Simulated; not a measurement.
How ZrCl₂ stores the work of compression

Method: DFT PBEsol, scalar-relativistic, plane waves, PAW. Settings: 420 eV cutoff, 9×9×9 k-mesh, Gaussian smearing of 0.02 eV, no spin polarisation.

Starting point, cell and atoms relaxed:

```yaml
crystal:
  lattice:
    - [1.68085, 0.97044, 6.84926]
    - [-1.68085, 0.97044, 6.84926]
    - [0.00000, -1.94088, 6.84926]
  atoms:
    - { symbol: Zr, position: [0.99989, 0.99989, 0.99989] }
    - { symbol: Cl, position: [0.58419, 0.58419, 0.58419] }
    - { symbol: Cl, position: [0.74892, 0.74892, 0.74892] }
```

Cell and atoms were relaxed at each target pressure within the start's symmetry (R3m), at zero temperature; other phases can be more stable under pressure. H = E + PV with P the target; E is the free energy at the smearing used, whose derivative the pressure is, per atom and counted from zero pressure. The mesh named is that at zero pressure; some other pressures ran on another.

| P (GPa) | V (Å³/atom) | E − E0 (meV) | H − H0 (meV) |
| --- | --- | --- | --- |
| 0 | 22.345 | 0.0 | 0.0 |
| 3 | 19.720 | 16.6 | 385.8 |
| 8 | 18.313 | 62.6 | 977.0 |
| 15 | 17.134 | 145.5 | 1749.7 |

Task: Thermodynamics gives dH/dP = V along a relaxed path. Integrate V over P by the trapezoid rule and compare with the computed enthalpies.

Result: With 1 eV/Å³ = 160.22 GPa, each step adds the mean volume times ΔP / 160.22:
```csv
P (GPa),∫V dP (meV),H − H0 (meV),difference (meV)
3,393.8,385.8,8.0
8,987.3,977.0,10.3
15,1761.6,1749.7,11.9
```

V(P) curves upward, so the trapezoid rule runs high; integrating a smooth curve through the same points puts that excess at about 12.9 meV at 15 GPa, against the 11.9 meV found.

Task: At 15 GPa, how much of the enthalpy change is stored energy and how much is the PV term?

Result: E rises by 146 meV/atom and PV is 15 × 17.134 / 160.22 = 1604 meV/atom, so PV makes 92 % of ΔH. So between rival structures at high pressure a small difference in volume can outweigh the difference in energy: 1 % of this volume is worth 16.0 meV/atom at this pressure.

Task: What bulk modulus do the lowest pressures give?

Result: From the pressures that the runs reached, 0.01 GPa (22.345 Å³) and 3.00 GPa (19.720 Å³), B = −ΔP/Δln V = 2.99 / 0.1249 = 24 GPa, a mean over that range. Where layers or molecules are held by dispersion forces, this functional describes the zero-pressure volume and B poorly.

Task: The gap is 0.835 eV at 0.01 GPa and 0.771 eV at 3.00 GPa. What pressure coefficient and volume deformation potential follow?

Result: dE_g/dP = -21.6 meV/GPa, and a_V = dE_g/d ln V = −B dE_g/dP = 0.52 eV. A gap that closes or barely moves under pressure is usual where the conduction edge lies away from the zone centre, has d character, or where the bands broaden faster than they shift. If the edges move to other points of the zone within the range, this is a mean of two slopes. Gaps are Kohn–Sham gaps over the whole zone.

Cost: 4 runs of about 12 core-minutes in all, on Arm Neoverse N1 (shared hosts).